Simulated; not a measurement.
Crystal: ZrAu2.

```
CELL_PARAMETERS angstrom
-1.78522 1.78522 4.41547
1.78522 -1.78522 4.41547
1.78522 1.78522 -4.41547
ATOMIC_POSITIONS crystal
Au 0.33168 0.33168 0.00000
Au 0.66832 0.66832 0.00000
Zr 0.00000 0.00000 0.00000
```

The cell comes from a database or a generator and needn't be the stable form of this composition.

```yaml
Program: an electronic-structure code
Task: single point
Functional: PBE
Potentials_or_basis: built-in PAW
Cutoff: "420 eV (not typed: the program's choice for these potentials)"
k_mesh: 10 × 10 × 10
Occupations: fermi-dirac, width 0.05 eV
Spin: no spin polarisation
```

On this cell: pressure 2.4 GPa; largest force 0.025 eV/Å; band gap on the k mesh none (metal or under the smearing width).

The same run follows on a disturbed copy (atoms moved at random, drawn with an rms of 0.05 Å):

```
Au Zr
1.0
    -1.78522    1.78522    4.41547
     1.78522   -1.78522    4.41547
     1.78522    1.78522   -4.41547
Au Zr
2 1
Direct
  0.32671 0.32008 0.99124
  0.66962 0.66819 0.99921
  0.98406 0.99732 0.97914
```

Question: What does the disturbed cell give?

Answer: The energy (extrapolated to zero smearing) moves by +5.2 meV/atom; pressure 2.5 GPa; largest force 0.404 eV/Å; band gap on the k mesh none (metal or under the smearing width).

Forces on the atoms (eV/Å):
```
Au   0.100 -0.077  0.383
Au  -0.095 -0.130 -0.166
Zr  -0.005  0.207 -0.217
```

Stress tensor (GPa, compression positive):
```
 2.62  0.00  0.14
 0.00  2.55 -0.01
 0.14 -0.01  2.37
```

Timing: of two timed runs behind this (PBE single point; inputs of 3 atoms), the shorter took 3.5 s of wall time and the longer 28 s, on 2 threads of Arm Neoverse V2. Launch command: `dft run input.yaml --threads 2 --pin off --max-ram 5120MiB --backend cpu --events-out ev --progress --plain --runs-dir out`. The hosts were shared, so the times are rough. The program was a development build.
